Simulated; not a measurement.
The system is ZnSnO3.

```
CELL_PARAMETERS angstrom
2.67545 1.54467 4.74148
-2.67545 1.54467 4.74148
0.00000 -3.08934 4.74148
ATOMIC_POSITIONS crystal
Sn 0.50184 0.50184 0.50184
Sn 0.00184 0.00184 0.00184
Zn 0.78407 0.78407 0.78407
Zn 0.28407 0.28407 0.28407
O 0.39277 0.10711 0.71281
O 0.71281 0.39277 0.10711
O 0.10711 0.71281 0.39277
O 0.21281 0.60711 0.89277
O 0.60711 0.89277 0.21281
O 0.89277 0.21281 0.60711
```

The cell comes from a database or a generator and needn't be the stable form of this composition.

Below is the output of the program for this cell. Logs are shortened: lines on timing, memory, paths and dates and some standing lists are left out, and cuts for length are marked.

```text
Warning: RAYON_NUM_THREADS=8 ignored (pool sized by the plan → 8); use --threads N
Sn: projections on atomic orbitals take those of the free atom 1s2 2s2 2p6 3s2 3p6 3d10 4s2 4p6 4d10 5s2 5p2, of charge +0.00 (hamiltonian.pseudopotentials.projection_atoms)
Zn: projections on atomic orbitals take those of the free atom 1s2 2s2 2p6 3s2 3p6 3d10 4s2, of charge +0.00 (hamiltonian.pseudopotentials.projection_atoms)
O: projections on atomic orbitals take those of the free atom 1s2 2s2 2p4, of charge +0.00 (hamiltonian.pseudopotentials.projection_atoms)
LAPW: plane waves up to 10.316 Å⁻¹, error target 1.0e-3 eV per atom; small_component_spin mean_spin; O in spheres of 0.911 Å, 8 of its electrons in bands, Dirac shells []; Zn in spheres of 1.114 Å, 20 of its electrons in bands, Dirac shells []; Sn in spheres of 1.155 Å, 32 of its electrons in bands, Dirac shells [] (how accurate: hamiltonian.pseudopotentials.lapw.basis_error, Limitations)
Engine: dft, x86_64-unknown-linux-gnu
Pseudopotentials: kind: all_electron
Pseudopotential: Sn, LAPW, valence charge 32, lapw/all_electron/scalar/gaussian/Sn, Koelling and Harmon's equation, gaussian nucleus
Pseudopotential: Zn, LAPW, valence charge 20, lapw/all_electron/scalar/gaussian/Zn, Koelling and Harmon's equation, gaussian nucleus
Pseudopotential: O, LAPW, valence charge 8, lapw/all_electron/scalar/gaussian/O, Koelling and Harmon's equation, gaussian nucleus
[... 71 lines left out ...]
  k-point 2: bands = ["-493.5679", "-493.5679", "-493.5679", "-493.5679", "-493.5679", "-493.5679", "-456.1237", "-456.1237", "-456.1212", "-456.1212", "-456.1212", "-456.1212", "-456.1127", "-456.1127", "-456.1127", "-456.1127", "-117.1242", "-117.1242", "-112.3216", "-112.3216", "-72.9391", "-72.9390", "-72.9357", "-72.9357", "-72.9356", "-72.9356", "-66.5597", "-66.5596", "-66.4890", "-66.4890", "-66.4890", "-66.4890", "-9.8014", "-9.8008", "-9.5372", "-9.5310", "-9.2493", "-9.2362", "-9.2329", "-9.2192", "-9.2058", "-9.2031", "-7.2030", "-6.3821", "-5.6943", "-5.6485", "-5.1034", "-5.0314", "3.2149", "4.3788", "5.6456", "5.8115", "5.8328", "5.9782", "6.0829", "6.3269", "6.3528", "6.4964", "6.6261", "6.6631", "6.8455", "7.0369", "7.4333", "7.8654", "8.0088", "8.4208", "8.6977", "8.7962", "9.0810", "9.2183", "9.6664", "9.7132", "10.1002", "10.1999", "10.4602", "10.5646", "13.8941", "15.9596", "16.4856", "17.5787", "18.4178", "19.1319", "19.9137", "20.3845", "21.0212", "21.0347", "21.2449", "21.8562", "22.4190", "22.6039", "23.2470", "24.0460"]
  k-point 31: bands = ["-493.5679", "-493.5679", "-493.5679", "-493.5679", "-493.5679", "-493.5679", "-456.1237", "-456.1237", "-456.1212", "-456.1212", "-456.1212", "-456.1212", "-456.1127", "-456.1127", "-456.1127", "-456.1127", "-117.1242", "-117.1242", "-112.3216", "-112.3216", "-72.9390", "-72.9390", "-72.9357", "-72.9357", "-72.9357", "-72.9357", "-66.5596", "-66.5596", "-66.4890", "-66.4890", "-66.4890", "-66.4890", "-9.6693", "-9.6693", "-9.6693", "-9.6693", "-9.2477", "-9.2477", "-9.2180", "-9.2180", "-9.2180", "-9.2180", "-6.8630", "-6.8630", "-5.3465", "-5.3465", "-5.3465", "-5.3465", "4.2159", "4.2159", "5.9138", "5.9138", "5.9138", "5.9138", "6.1064", "6.1064", "6.3572", "6.3572", "6.3572", "6.3572", "7.5451", "7.5451", "7.5451", "7.5451", "7.5846", "7.5846", "8.4027", "8.4027", "9.2791", "9.2791", "9.2791", "9.2791", "10.4441", "10.4441", "10.4441", "10.4441", "14.8126", "14.8126", "17.6194", "17.6194", "19.1316", "19.1316", "20.3864", "20.3864", "20.3864", "20.3864", "22.3309", "22.3309", "22.5866", "22.5866", "22.5866", "22.5866"]
--- Löwdin populations: 10 sites ---
  site symbol       q [e]
     0     Sn     48.4661
     1     Sn     48.4661
     2     Zn     28.5286
     3     Zn     28.5286
     4      O      8.9074
     5      O      8.9074
     6      O      8.9074
     7      O      8.9074
     8      O      8.9074
     9      O      8.9074
  spilling = 0.002723 (of n_electrons = 208.000000)
```

Write the input and the command behind it.

Single point with PBE, no spin polarisation. The files as run (others can give the same):

input.yaml
```yaml
crystal:
  lattice:
    - [2.6754450381, 1.5446689129, 4.7414820938]
    - [-2.6754450381, 1.5446689129, 4.7414820938]
    - [0.0, -3.0893378259, 4.7414820938]
  atoms:
    - { symbol: Sn, position: [0.501844, 0.501844, 0.501844] }
    - { symbol: Sn, position: [0.001844, 0.001844, 0.001844] }
    - { symbol: Zn, position: [0.784072, 0.784072, 0.784072] }
    - { symbol: Zn, position: [0.284072, 0.284072, 0.284072] }
    - { symbol: O, position: [0.392769, 0.107106, 0.712808] }
    - { symbol: O, position: [0.712808, 0.392769, 0.107106] }
    - { symbol: O, position: [0.107106, 0.712808, 0.392769] }
    - { symbol: O, position: [0.212808, 0.607106, 0.892769] }
    - { symbol: O, position: [0.607106, 0.892769, 0.212808] }
    - { symbol: O, position: [0.892769, 0.212808, 0.607106] }
kpoints:
  mp_grid: { grid: [6, 6, 6] }
scf:
  occupations: { method: fermi_dirac, width: 0.05 }
hamiltonian:
  xc: pbe
  pseudopotentials: { kind: all_electron, lapw: { basis_error: 0.001 } }
output:
  forces: true
  stress: true
  eigenvalues: true
  populations: true
```

Potentials or basis: all-electron LAPW, scalar-relativistic.
The run is started by
```bash
$ dft run input.yaml --threads 8 --pin off --max-ram 24576MiB --backend cpu --events-out ev --progress --plain --runs-dir out
```

Caveat: spin-orbit coupling is left out, which moves the levels of the heavy elements.

Time and hardware: the PBE single point behind this (10 atoms in its input) took 46 s on 8 threads of AMD EPYC 7R13 (Zen 3), with a peak memory of 2.1 GiB. The host was shared with other jobs. The program was a development build.
